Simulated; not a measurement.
# TiS (P-6m2): settings compared

The runs below take TiS through band structure, with PBE+D3(BJ)+U, PBE+U.

Everything below comes from runs of the program. Logs are shortened: lines on timing, memory, paths and dates and some standing lists are left out, and cuts for length are marked.

**1. Starting point**

Symmetry: P-6m2, No. 187, hexagonal system. Conventional cell: a = 3.267 Å, b = 3.267 Å, c = 3.217 Å, α = 90.00°, β = 90.00°, γ = 120.00°. Around Ti (site symmetry -6m2) lie 6 S at 2.48 Å. S (site symmetry -6m2) is surrounded by 6 Ti at 2.48 Å.

The cell comes from a database or a generator and needn't be the stable form of this composition.

**2. Band structure, PBE+D3(BJ)+U, spin-orbit coupling, no magnetisation**

input.yaml reads:

```yaml
crystal:
  lattice:
    - [3.2671707815, 0.0, 0.0]
    - [-1.6335853908, 2.8294528953, 0.0]
    - [0.0, 0.0, 3.21706211]
  atoms:
    - { symbol: Ti, position: [0.6666666667, 0.3333333333, 0.0] }
    - { symbol: S, position: [0.0, 0.0, 0.5] }
hamiltonian:
  xc: pbe
  pseudopotentials: { kind: paw_fr }
  dispersion: d3bj
  hubbard: { sites: [{ species: Ti, l: d, u_eff: 6.2 }], double_counting: amf }
kpoints:
  mp_grid: { grid: [9, 9, 8] }
  band_path:
    path:
      - [[0.0, 0.0, 0.0], [0.5, 0.0, 0.0], [0.3333333333, 0.3333333333, 0.0], [0.0, 0.0, 0.0], [0.0, 0.0, 0.5], [0.5, 0.0, 0.5], [0.3333333333, 0.3333333333, 0.5], [0.0, 0.0, 0.5]]
      - [[0.5, 0.0, 0.5], [0.5, 0.0, 0.0]]
      - [[0.3333333333, 0.3333333333, 0.0], [0.3333333333, 0.3333333333, 0.5]]
    npoints: 14
scf:
  occupations: { method: methfessel_paxton, width: 0.1 }
  n_extra_bands: 6
output:
  forces: true
  stress: true
  eigenvalues: true
  fatbands: false
  write_density: true
  write_potential: true
  elf: true
  volumetric_format: npy
magnetization:
  noncollinear: true
  spin_orbit: true
```

Potentials or basis: built-in PAW.

Command:

```bash
$ dft run input.yaml --threads 1 --pin off --max-ram 2560MiB --backend cpu --events-out ev --progress --plain --runs-dir out
```

The log of the run:

```text
Warning: RAYON_NUM_THREADS=1 ignored (pool sized by the plan → 1); use --threads N
Ti: projections on atomic orbitals take those of the free atom [Ne] 3s2 3p6 3d2 4s2, of charge +0.00 (hamiltonian.pseudopotentials.projection_atoms); the dataset's partial waves leave at most 2.6e-10 of an orbital's norm unspanned inside its sphere
S: projections on atomic orbitals take those of the free atom [Ne] 3s2 3p4, of charge +0.00 (hamiltonian.pseudopotentials.projection_atoms); the dataset's partial waves leave at most 1.5e-11 of an orbital's norm unspanned inside its sphere
scf.n_extra_bands = 6 over 18 filled bands (N_el = 18.0): the run solves 24 bands
Engine: dft, aarch64-unknown-linux-gnu
Pseudopotentials: kind: paw_fr
Pseudopotential: Ti, paw_fr, valence charge 12, recommended cutoff 420 eV (normal), Ti.paw#standard-fr
Pseudopotential: S, paw_fr, valence charge 6, recommended cutoff 420 eV (normal), S.paw#standard-fr
Functional definition: PBE
  parameter kappa = 0.804
  parameter beta = 0.06672455060314922
  exchange = pbe_x(kappa = kappa, mu = beta*pi^2/3)
  correlation = pbe_c(beta = beta)
non-collinear run that drives no moment, with spin-orbit: no starting moment large enough to seed its density (crystal.atoms[].spin), no starting occupations that ask for one, no magnetisation constraint and no magnetic field, so the semilocal B_xc is pinned to zero
Crystal: 2 atoms, lattice volume = 29.740 Å³
Basis set: ecut = 420 eV, 611 PW (Γ), exchange–correlation on 48×48×48 points (8 copies of the dense FFT grid, shifted against one another)
Bands: 24, of which v1, the nominal top of the filled ones, is band 18 counted from 1 (17 counted from 0)
Symmetry: 12 space group operations + 12 with time reversal
Magnetic group: BNS 187.210 (UNI 1440), of the structure as read, at distance tolerance 3.1e-5 Å
k-points: 60 of 648 (time reversal used)
Projection manifold: j_resolved (fully-relativistic pseudo-atomic orbitals)
Non-local potential: Ti, projectors of the file, l = 0: 3, l = 1: 4, l = 2: 6, l = 3: 2
Non-local potential: S, projectors of the file, l = 0: 2, l = 1: 4, l = 2: 4
PAW form: soft (Blöchl's): semilocal exchange-correlation on the pseudo side does not see the compensation charge
PAW one-centre angular grid: Ti, 590 points (default); XC on 96 Gauss nodes
PAW one-centre angular grid: S, 110 points (default); XC on 64 Gauss nodes
Initial density: superposition of atomic densities (chi_scale 0.1, normalization cell, long waves kept (reshape's long-wave potential 0.00 eV rms))
Initial wavefunctions: pseudopotential atomic-orbital guess
Functional: x = pbe(κ = 0.804, μ = 0.2195149727645171), c = pbe(β = 0.06672455060314922)
SCF iter   1: F=—  HF=-3406.059960 eV  |F-HF|=—  |Δ(HF+E_count)|=         —  Δρ=4.43e-2  dr2=8.32e-1  dr2_m=0.00e0 (ungated)  ethr=3.10e-3  |M|=0.00e0 ∫|m|=0.00e0 μB  |m|>n=0.0e0 m-floor=0.0e0 τ_xc=0.0e0  β_m=0.30  ⟨swp⟩=5.9  Hψ=7222  notcnv=0
preconditioner: auto → none  [insulator: Δε(μ)=0.063 eV  Ē_g=7.153 eV  σ=0.100 eV  W_gap=0.51  n_scr=8 (ndim 8)  ℏωp=21.5 eV  f_vac=0.000  D(μ)=0.58/eV (n_scr^D=0)  ε∞_Penn≈10.1]
SCF iter   2: F=—  HF=-3405.949194 eV  |F-HF|=—  |Δ(HF+E_count)|=   1.11e-1  S|Δr|=    0.00e0  Δρ=2.36e-2  dr2=1.14e-1  dr2_m=0.00e0 (ungated)  ethr=3.10e-3  |M|=0.00e0 ∫|m|=0.00e0 μB  |m|>n=0.0e0 m-floor=0.0e0 τ_xc=0.0e0  β_m=0.33  ⟨swp⟩=2.7  Hψ=2724  notcnv=0  defer=92
SCF iter   3: F=—  HF=-3405.972609 eV  |F-HF|=—  |Δ(HF+E_count)|=   2.34e-2  S|Δr|=    0.00e0  Δρ=1.33e-2  dr2=2.82e-2  dr2_m=0.00e0 (ungated)  ethr=6.33e-4  |M|=0.00e0 ∫|m|=0.00e0 μB  |m|>n=0.0e0 m-floor=0.0e0 τ_xc=0.0e0  β_m=0.56  ⟨swp⟩=2.6  Hψ=2366  notcnv=0  defer=91
SCF iter   4: F=—  HF=-3406.044173 eV  |F-HF|=—  |Δ(HF+E_count)|=   7.16e-2  S|Δr|=    0.00e0  Δρ=4.56e-3  dr2=1.89e-3  dr2_m=0.00e0 (ungated)  ethr=1.56e-4  |M|=0.00e0 ∫|m|=0.00e0 μB  |m|>n=0.0e0 m-floor=0.0e0 τ_xc=0.0e0  β_m=0.78  ⟨swp⟩=2.7  Hψ=2688  notcnv=0  defer=96
SCF iter   5: F=—  HF=-3406.062160 eV  |F-HF|=—  |Δ(HF+E_count)|=   1.80e-2  S|Δr|=    0.00e0  Δρ=3.02e-3  dr2=1.93e-3  dr2_m=0.00e0 (ungated)  ethr=1.05e-5  |M|=0.00e0 ∫|m|=0.00e0 μB  |m|>n=0.0e0 m-floor=0.0e0 τ_xc=0.0e0  β_m=0.89  ⟨swp⟩=2.1  Hψ=2534  notcnv=0  defer=93
SCF iter   6: F=—  HF=-3406.079471 eV  |F-HF|=—  |Δ(HF+E_count)|=   1.73e-2  S|Δr|=    0.00e0  Δρ=1.30e-3  dr2=5.50e-4  dr2_m=0.00e0 (ungated)  ethr=1.05e-5  |M|=0.00e0 ∫|m|=0.00e0 μB  |m|>n=0.0e0 m-floor=0.0e0 τ_xc=0.0e0  β_m=0.94  ⟨swp⟩=2.1  Hψ=2718  notcnv=0  defer=91
SCF iter   7: F=—  HF=-3406.089940 eV  |F-HF|=—  |Δ(HF+E_count)|=   1.05e-2  S|Δr|=    0.00e0  Δρ=1.68e-3  dr2=9.03e-4  dr2_m=0.00e0 (ungated)  ethr=3.06e-6  |M|=0.00e0 ∫|m|=0.00e0 μB  |m|>n=0.0e0 m-floor=0.0e0 τ_xc=0.0e0  β_m=0.97  ⟨swp⟩=2.1  Hψ=2915  notcnv=0  defer=86
SCF iter   8: F=—  HF=-3406.095755 eV  |F-HF|=—  |Δ(HF+E_count)|=   5.81e-3  S|Δr|=    0.00e0  Δρ=1.68e-3  dr2=3.38e-4  dr2_m=0.00e0 (ungated)  ethr=3.06e-6  |M|=0.00e0 ∫|m|=0.00e0 μB  |m|>n=0.0e0 m-floor=0.0e0 τ_xc=0.0e0  β_m=0.99  ⟨swp⟩=2.0  Hψ=2662  notcnv=0  defer=86
SCF iter   9: F=—  HF=-3406.096861 eV  |F-HF|=—  |Δ(HF+E_count)|=   1.11e-3  S|Δr|=    0.00e0  Δρ=9.32e-4  dr2=1.42e-4  dr2_m=0.00e0 (ungated)  ethr=1.88e-6  |M|=0.00e0 ∫|m|=0.00e0 μB  |m|>n=0.0e0 m-floor=0.0e0 τ_xc=0.0e0  β_m=0.52  ⟨swp⟩=2.0  Hψ=2510  notcnv=0  defer=84
SCF iter  10: F=—  HF=-3406.087934 eV  |F-HF|=—  |Δ(HF+E_count)|=   8.93e-3  S|Δr|=    0.00e0  Δρ=6.63e-4  dr2=1.43e-4  dr2_m=0.00e0 (ungated)  ethr=7.87e-7  |M|=0.00e0 ∫|m|=0.00e0 μB  |m|>n=0.0e0 m-floor=0.0e0 τ_xc=0.0e0  β_m=0.90  ⟨swp⟩=2.5  Hψ=2651  notcnv=0  defer=84
[... 8 lines left out ...]
SCF iter  19: F=—  HF=-3406.080040 eV  |F-HF|=—  |Δ(HF+E_count)|=   1.91e-5  S|Δr|=    0.00e0  Δρ=8.09e-5  dr2=1.82e-6  dr2_m=0.00e0 (ungated)  ethr=1.18e-7  |M|=0.00e0 ∫|m|=0.00e0 μB  |m|>n=0.0e0 m-floor=0.0e0 τ_xc=0.0e0  β_m=0.97  ⟨swp⟩=2.0  Hψ=2457  notcnv=0  defer=82
SCF iter  20: F=—  HF=-3406.080042 eV  |F-HF|=—  |Δ(HF+E_count)|=   1.69e-6  S|Δr|=    0.00e0  Δρ=3.10e-5  dr2=2.64e-7  dr2_m=0.00e0 (ungated)  ethr=1.01e-8  |M|=0.00e0 ∫|m|=0.00e0 μB  |m|>n=0.0e0 m-floor=0.0e0 τ_xc=0.0e0  β_m=0.98  ⟨swp⟩=2.2  Hψ=2192  notcnv=0  defer=82
SCF iter  21: F=-3406.080042 eV  HF=-3406.080042 eV  |F-HF|=2.16e-8  |Δ(HF+E_count)|=   7.93e-7  S|Δr|=    0.00e0  Δρ=1.08e-5  dr2=3.82e-8  dr2_m=0.00e0 (ungated)  ethr=5.56e-10  |M|=0.00e0 ∫|m|=0.00e0 μB  |m|>n=0.0e0 m-floor=0.0e0 τ_xc=0.0e0  ⟨swp⟩=9.9  Hψ=9966  notcnv=0
the search or the solves at the SCF's close seem to have found levels that the self-consistency loop had missed (the run counts 1). By its estimate they hold under 1e-12 electrons; where the run keeps them, the occupations were computed again with them
SCF 1 converged in 21 iterations: F = -3406.080042 eV  dr2 = 3.82e-8
NSCF: frozen V_eff on 129 k-points
SCF converged after 21 iterations
Stability not checked: this state was not tested for a lower state beside it, because cold or Methfessel-Paxton smearing, or corrected tetrahedra, fill the levels in a way that the test cannot read (fill_not_monotonic; see scf.lower_state_search)
Magnetization: |M| = 0.0000 μB,  M = (+0.0000, +0.0000, +0.0000) μB
Absolute magnetization: 0.0000 μB (∫|m|)
  site 0: m = (+0.0000, +0.0000, +0.0000) μB, |m| = 0.0000 μB  (R = 1.02 Å)
  site 1: m = (+0.0000, +0.0000, +0.0000) μB, |m| = 0.0000 μB  (R = 1.02 Å)
Free energy (F): -3406.080042 eV
Harris-Foulkes:  -3406.080042 eV  (|F-HF|=2.16e-8)
Internal energy: -3406.079864 eV  (E = F + TS)
E sigma→0 (E₀):  -3406.079998 eV
Entropy (-TS):   -0.000178 eV (-0.089 meV/atom)
Fermi energy:    13.656211 eV
Step filling:    the computed levels leave a gap of 0.0205 eV = 0.2 smearing widths at the electron count; against every level under it full and every level over it empty, smearing changes F+E_penalty+E_count by -0.137 meV and its σ→0 estimate by -0.092 meV
--- Per-component energies (eV) ---
  E_band       = -129.267866
  E_kinetic    = 385.299659
  E_local      = -933.058284  (includes V_loc(G=0)·N_el)
  E_nonlocal   = 37.288289
  E_hartree    = 386.333945
  E_xc         = -197.230238
  E_vxc        = -213.045623  (∫ρ·V_xc dr)
  E_hubbard    = -0.921083  (on-site DFT+U / exact-exchange correction)
  E_vhub       = -1.842439  (the Hubbard potential's part of the band-sum identity)
  E_paw        = -1648.673362  (= ΣΔE_a)
  E_vpaw       = -176.577390  (= ΣTr[D̂ρ^β])
  E_aug_tail   = 0.000119  (compensation charges beyond the density's cutoff)
  E_ewald      = -1434.023219
  E_disp       = -1.095690  (pairwise vdW)
  E_smearing   = -0.000178  (= −TS)
  E_closure    = 0.000000  (closes the sum)
  Σ components = -3406.080042   (vs F -3406.080042, Δ=0.00e0)
DFT+U double counting: amf (around mean field; hamiltonian.hubbard.double_counting)
--- Hubbard shell moments (per corrected site; Tr N, ν in electrons; μ in μ_B) ---
  shell 0: Tr N=3.0198  μ_S=(-0.0000, +0.0000, +0.0000)  μ_L=(+0.0000, -0.0000, +0.0000)  μ=(+0.0000, -0.0000, +0.0000)  ν=0.0296 along (-0.000, -0.000, +1.000)
--- Forces (eV/Å), atoms counted from 1 ---
  atom   1  Ti    -0.00000000     0.00000000    -0.00000000
  atom   2  S      0.00000000     0.00000000    -0.00000000
  max |Σ_I F_I| component: 1.48e-16 eV/Å
--- Stress (GPa, compression-positive) ---
        6.521678       0.000000      -0.000000
        0.000000       6.521678       0.000000
       -0.000000       0.000000      -5.190435
  P = ⅓ Tr σ = 2.6176 GPa (26.176 kbar)
--- Band table (eV; the first three rows and the last of 60) ---
  k-point 0: bands = ["-43.4696", "-43.4696", "-20.1907", "-20.1907", "-19.6369", "-19.6369", "-19.2538", "-19.2538", "-2.0451", "-2.0451", "9.7550", "9.7550", "10.5231", "10.5231", "10.6295", "10.6295", "10.9786", "10.9786", "15.9010", "15.9010", "15.9157", "15.9157", "16.2219", "16.2219"]
  k-point 1: bands = ["-43.4681", "-43.4681", "-20.1921", "-20.1921", "-19.6345", "-19.6345", "-19.2801", "-19.2801", "-1.8712", "-1.8712", "8.8351", "8.8351", "10.6267", "10.6353", "10.7302", "10.7302", "11.5380", "11.5380", "15.0412", "15.1050", "15.1991", "15.1991", "16.7671", "16.8311"]
  k-point 2: bands = ["-43.4662", "-43.4662", "-20.1965", "-20.1965", "-19.6288", "-19.6288", "-19.3406", "-19.3406", "-1.4067", "-1.4067", "7.3064", "7.3064", "10.9105", "10.9276", "10.9809", "10.9809", "12.4440", "12.4440", "14.1790", "14.2431", "14.4315", "14.4315", "16.7966", "16.8525"]
  k-point 59: bands = ["-43.4317", "-43.4317", "-20.3101", "-20.2940", "-19.7648", "-19.7450", "-19.3845", "-19.3817", "0.4426", "0.4431", "7.4729", "7.5352", "7.5359", "7.5623", "9.0039", "9.0489", "13.3325", "13.6786", "13.9653", "13.9676", "16.7461", "16.8596", "16.8755", "17.1239"]
Occupation matrices written to <dir>
```

Run time: 31 s. Hardware: 1 thread of Arm Neoverse V2, shared host; peak memory 0.51 GiB.

Results:

```yaml
Free_energy: -3406.0800 eV
Pressure: 2.6 GPa
Band_gap_on_the_k_mesh: none (metal or under the smearing width)
```

Levels at the corners of the path, in eV from the Fermi level:
```tsv
point	band 16	band 17	band 18	band 19	band 20	band 21
Γ	-3.03	-2.68	-2.68	2.24	2.24	2.26
M	-2.96	-2.80	-2.80	1.60	1.60	1.75
K	-3.37	-0.33	-0.32	0.43	0.85	0.92
Γ	-3.03	-2.68	-2.68	2.24	2.24	2.26
A	-2.23	-0.21	-0.21	0.15	0.15	0.23
L	-3.85	-0.94	-0.94	0.74	0.74	2.08
H	-4.61	-0.32	0.02	0.31	0.31	3.09
A	-2.23	-0.21	-0.21	0.15	0.15	0.23
L	-3.85	-0.94	-0.94	0.74	0.74	2.08
M	-2.96	-2.80	-2.80	1.60	1.60	1.75
K	-3.37	-0.33	-0.32	0.43	0.85	0.92
H	-4.61	-0.32	0.02	0.31	0.31	3.09
```

Caveat: U without spin polarisation on a metal has little footing; pairwise dispersion overbinds metals, which lowers pressure and volume.

(Continued in part 2 of 2.)
